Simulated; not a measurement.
# GaAs: relaxation of cell and atoms with PBE

GaAs:

```
CELL_PARAMETERS angstrom
2.67506 0.00000 0.00000
0.00000 5.26948 0.00000
0.00000 0.00000 2.82210
ATOMIC_POSITIONS crystal
As 0.00000 0.00000 0.00061
Ga 0.00000 0.50000 0.64939
```

Measurements of this composition are mostly on another form, of space group No. 216.

```yaml
Program: an electronic-structure code
Task: relaxation of cell and atoms
Functional: PBE
Potentials_or_basis: built-in PAW
Cutoff: "420 eV (not typed: the program's choice for these potentials)"
k_mesh: 10 × 5 × 9
Occupations: fermi-dirac, width 0.05 eV
Spin: no spin polarisation
```

```yaml
Relaxed_volume: 20.21 Å³/atom
Relaxed_cell: a = 2.678 Å, b = 5.458 Å, c = 2.765 Å, α = 90.00°, β = 90.00°, γ = 90.00°
Space_group_after_relaxing_to_0.05_Å: Pmmm (No. 47)
Energy_gained_by_relaxing: 19.2 meV/atom
Ionic_steps: 8
Pressure_after_relaxing: 0.0 GPa
Band_gap_on_the_k_mesh: none (metal or under the smearing width)
```

Step by step:
| step | energy change (eV) | largest force (eV/Å) | volume (Å³) |
| --- | --- | --- | --- |
| 1 | 0.0000 | 0.0614 | 39.78 |
| 2 | -0.0083 | 0.0561 | 40.28 |
| 3 | -0.0188 | 0.0572 | 40.23 |
| 4 | -0.0279 | 0.0297 | 40.51 |
| 5 | -0.0338 | 0.0181 | 40.49 |
| 6 | -0.0382 | 0.0023 | 40.41 |
| 7 | -0.0383 | 0.0008 | 40.42 |
| 8 | -0.0384 | 0.0008 | 40.42 |

Final structure:
```yaml
crystal:
  lattice:
    - [2.67797, 0.00000, 0.00000]
    - [0.00000, 5.45810, 0.00000]
    - [0.00000, 0.00000, 2.76535]
  atoms:
    - { symbol: As, position: [0.00000, 0.00000, 0.82639] }
    - { symbol: Ga, position: [0.00000, 0.50000, 0.82361] }
```

Levels at points of the mesh, in eV from the Fermi level:
```csv
k point,band 12,band 13,band 14,band 15,band 16,band 17
"(0.00, 0.00, 0.00)",-7.86,-5.45,4.56,5.64,6.55,9.37
"(-0.50, 0.00, 0.00)",-5.93,-3.27,-2.37,-1.79,3.56,7.00
```

It took 22 s on 2 threads of Intel(R) Xeon(R) Platinum 8488C (Sapphire Rapids), with other jobs on the host, peak memory 0.47 GiB.

Caveat: the plane-wave basis is chosen anew once the cell has moved, so the energies of steps on either side of that aren't comparable.
